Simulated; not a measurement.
## YTe: strain energy, fitted

YTe, Fm-3m, a = 6.080 Å. The structure is a COD entry; whether it is the stable form wasn't checked. The program: PBEsol, PAW, 420 eV, Γ-centred 12×12×10 mesh on 4 atoms, Gaussian smearing 0.10 eV; no spin polarisation. Series: shear of c along a, cell held, atoms fixed by symmetry; x is the strain in per cent (engineering shear). The axes a, b, c are those of the computed cell (4.299, 4.299, 6.080 Å), along [1 1 0], [-1 1 0], [0 0 1] of the cell named above. y is the free energy over the unstrained cell, V0 = 28.089 Å³/atom. Symmetry makes y even in x.

| x (%) | y (meV/atom) |
| --- | --- |
| 0.0 | 0.00 |
| 1.5 | 0.17 |
| 3.0 | 0.68 |
| 4.5 | 1.52 |
| 6.0 | 2.73 |
| 9.0 | ? |

**Question.** Fit y = c2 x² + c4 x⁴ to the other rows, turn c2 into a modulus, and predict the missing energy.

**Answer.** Least squares on the rows shown. y = 0.07464 x² + 3.219×10⁻⁵ x⁴. In eV per unit strain² c2 is 0.7464; this is the shear stiffness (E = ½ C V0 γ²): 2 × 0.7464 × 160.2 / (28.089) = 8.5 GPa. At x = 9.0 the fit asked for gives 6.26 meV/atom. The run gave 6.45 meV/atom, so the fit is 0.19 meV/atom too low, 2.9 % of the span of the series, against an rms of 0.004 meV/atom on the fitted rows. The row lies outside the fitted range. With a term in x⁶ added, a fit to the same known rows predicts 7.02 meV/atom, which misses by about as much or more on the other side: the known rows don't fix the higher terms.

Time and hardware: 6 of the runs behind this (PBEsol single point; inputs of 4 atoms) needed 8.5 s to 2.4 min of wall time each (median 2.3 min), on one thread of AMD EPYC 9R45 (Zen 5) or Arm Neoverse N1. Launch command: `dft run input.yaml --threads 1 --pin off --max-ram 2560MiB --backend cpu --events-out ev --progress --plain --runs-dir out`. The hosts were shared with other jobs. The program was a development build.
